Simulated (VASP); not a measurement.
Runs of VASP 6.6.1 on MnSe. It takes space group F-43m (No. 216, cubic). Conventional cell: a = 5.820 Å, b = 5.820 Å, c = 5.820 Å, α = 90.00°, β = 90.00°, γ = 90.00°. Se (site symmetry -43m) has 4 Mn at 2.52 Å as nearest neighbours. Around Mn (site symmetry -43m) lie 4 Se at 2.52 Å. 

```tsv
task	level	potentials or basis	spin	U	cell	k mesh	cutoff (eV)	smearing	grid for exact exchange (PRECFOCK)	exchange at q = 0	mesh quality	gap on the mesh (eV)	pressure (GPa)	moment (μB)
relaxation of the atoms	RPBE+D4+U	VASP PAW PBE potentials, release 64 (Se, Mn_pv)	collinear, ferromagnetic start	Mn d U = 4.5 eV	atoms relaxed from: atoms moved at random, drawn with an rms of 0.05 Å	8 × 8 × 8	520	fermi-dirac 0.05 eV	-	-	not flagged	1.11	4.1	5.00
relaxation of the atoms	vdW-DF2	VASP PAW PBE potentials, release 64 (Se, Mn_pv)	collinear, ferromagnetic start	-	atoms relaxed from: volume scaled by 1.08	8 × 8 × 8	520	fermi-dirac 0.02 eV	-	-	not flagged	none	1.6	4.89
single point	PW91+D3(BJ)	VASP PAW PBE potentials, release 64 (Se, Mn_pv)	collinear, random start	-	as given	8 × 8 × 8	520	gaussian 0.1 eV	-	-	not flagged	none	(a)	4.85
atomic charges	TPSSh+D3(BJ)	VASP PAW PBE potentials, release 64 (Se, Mn)	collinear, ferromagnetic start	-	as given	4 × 4 × 4	500	tetrahedron	Normal	default	coarse	0.98	0.4	5.00
```

**Question.** Fill in the values left out.

**Answer.** (a) 0.8.

Caveats: some runs use coarse meshes; the PAW data sets were made with another functional, which shifts forces and pressure a little; a cell with one magnetic atom can't hold antiferromagnetic order, which such compounds often take; semilocal functionals often make such compounds metallic where correlation or magnetic order opens a gap, which also shifts bond lengths (some runs); the relaxation stopped at its first step, so nothing moved (some runs); pairwise dispersion overbinds metals, which lowers pressure and volume (some runs).

A k mesh can miss the band edges, and the runs leave out spin-orbit coupling on Se.

A gap of «none» marks a metal or a gap under the smearing width.

The runs don't all hold the same shells in valence.

Cost: 4 timed runs behind this (inputs of 2 atoms) took 85 s to 21 min of wall time each, on one MPI rank of Intel Xeon Platinum 8488C (Sapphire Rapids). For example: PW91+D3(BJ) single point, 85 s; vdW-DF2 relaxation, 2.3 min; RPBE+D4+U relaxation, 21 min. Launch command: `mpirun -np 1 vasp_std > vasp.out`. The times give a sense of scale, and aren't a controlled comparison. The hosts were shared with other jobs.
